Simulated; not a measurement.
**Zn: the effect of functional**

The system is Zn.

```
Zn
1.0
     2.67000    0.00000    0.00000
    -1.33500    2.31229    0.00000
     0.00000    0.00000    4.96600
Zn
2
Direct
  0.66667 0.33333 0.75000
  0.33333 0.66667 0.25000
```

Alike in all runs:

* Program: an electronic-structure code
* Task: band structure
* Potentials or basis: all-electron LAPW, scalar-relativistic
* Cutoff: 264 eV (chosen from the basis error)
* Basis error allowed: 0.001 eV/atom
* k mesh: 11 × 11 × 6
* Occupations: fermi-dirac, width 0.05 eV
* Spin: no spin polarisation

| functional | pressure (GPa) |
| --- | --- |
| PBEsol | ? |
| LDA | -9.1 |
| r2SCAN | -4.7 |

**Question.** What does the run with functional PBEsol give?

**Answer.** Pressure -5.6 GPa.

Runs at the PBE level aren't shown here.

Run times: 3 timed runs behind this (inputs of 2 atoms) took 18 to 21 s of wall time each, on one thread of Arm Neoverse V2. The hosts were shared with other jobs. The program was a development build.
